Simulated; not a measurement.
Crystal: AsP.

```
As P
1.0
     1.84263    1.06384    3.32627
    -1.84263    1.06384    3.32627
     0.00000   -2.12769    3.32627
As P
1 1
Cartesian
  0.0000 0.0000 7.7089
  0.0000 0.0000 2.2700
```

The cell comes from a database or a generator and needn't be the stable form of this composition.

```yaml
Program: an electronic-structure code
Task: relaxation of cell and atoms
Functional: r2SCAN
Dispersion: D3(BJ)
Potentials_or_basis: built-in PAW
Cutoff: "500 eV (not typed: the program's choice for these potentials)"
k_mesh: 9 × 9 × 9
Occupations: fermi-dirac, width 0.05 eV
Spin: no spin polarisation
```

At the start: volume 19.56 Å³/atom.

Problem. How do energy, volume and symmetry change on relaxing?

Solution. It ends after 6 steps and the volume is 18.83 Å³/atom (-3.7 %); space group R3m (No. 160, to 0.05 Å).

The path:
```
step  energy change (eV)  largest force (eV/Å)  volume (Å³)
   1              0.0000                0.2649        39.12
   2             -0.0174                0.2073        37.20
   3             -0.0209                0.0417        37.55
   4             -0.0210                0.0020        37.60
   5             -0.0210                0.0035        37.66
   6             -0.0209                0.0035        37.66
```

Final structure:
```xyz
2
Lattice="1.8105 1.0453 3.3163 -1.8105 1.0453 3.3163 0.0000 -2.0906 3.3163" Properties=species:S:1:pos:R:3 pbc="T T T"
As    0.0000    0.0000    7.6906
P     0.0000    0.0000    2.2585
```

Caveat: the plane-wave basis is chosen anew once the cell has moved, so the energies of steps on either side of that aren't comparable; pairwise dispersion overbinds metals, which lowers pressure and volume; the PAW data sets come from PBE, with cores solved anew for the run's functional, which leaves a small shift of forces and pressure; the dispersion damping was fitted for another functional or another form of the correction.

The r2SCAN+D3(BJ) cell relaxation behind this (2 atoms in its input) took 32 s on 2 threads of Arm Neoverse V2, with a peak memory of 0.5 GiB. Launch command: `dft run input.yaml --threads 2 --pin off --max-ram 5632MiB --backend cpu --events-out ev --progress --plain --runs-dir out`. The host was shared with other jobs. The program was a development build.
